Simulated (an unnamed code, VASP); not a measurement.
## ZrB: VASP beside the unnamed code

```xyz
2
Lattice="0.0000 2.4533 2.4533 2.4533 0.0000 2.4533 2.4533 2.4533 0.0000" Properties=species:S:1:pos:R:3 pbc="T T T"
Zr    0.0000    0.0000    0.0000
B     2.4533    2.4533    2.4533
```

Alike in both runs: functional PBE; k mesh 14 × 14 × 14; occupations fermi-dirac, width 0.15 eV; no spin polarisation.

The unnamed code relaxed the structure, and its values are those at the end. VASP's run is a single point on that final structure, the one shown.

|  | VASP | unnamed code |
| --- | --- | --- |
| version | VASP 6.6.1 | unnamed code |
| potentials or method | VASP PAW PBE potentials, release 64 (Zr_sv, B) | scalar-relativistic, plane waves, PAW |
| plane-wave cutoff (eV) | 520 | 420 |
| valence electrons in the cell | 15 | 15 |

```csv
,VASP,unnamed code,unnamed code less VASP
gap on the k mesh at the Fermi level (eV),none,none,-
pressure (GPa),0.1,0.0,-0.10
```

A gap of «none» marks a metal or a gap that the smearing closes. With one functional, cell and mesh, what is left measures potentials, basis and numerics.

Cost of the runs:

- unnamed code: 7.9 s of wall time on 1 thread of an Intel Xeon Platinum 8488C (Sapphire Rapids), started by `dft run input.yaml --threads 1 --pin off --max-ram 3072MiB --backend cpu --events-out ev --progress --plain --runs-dir out`.

Each time is that of a single run on a host shared with other jobs, which can slow it. The unnamed code's time covers its whole relaxation, of 4 steps. The unnamed code was a development build.
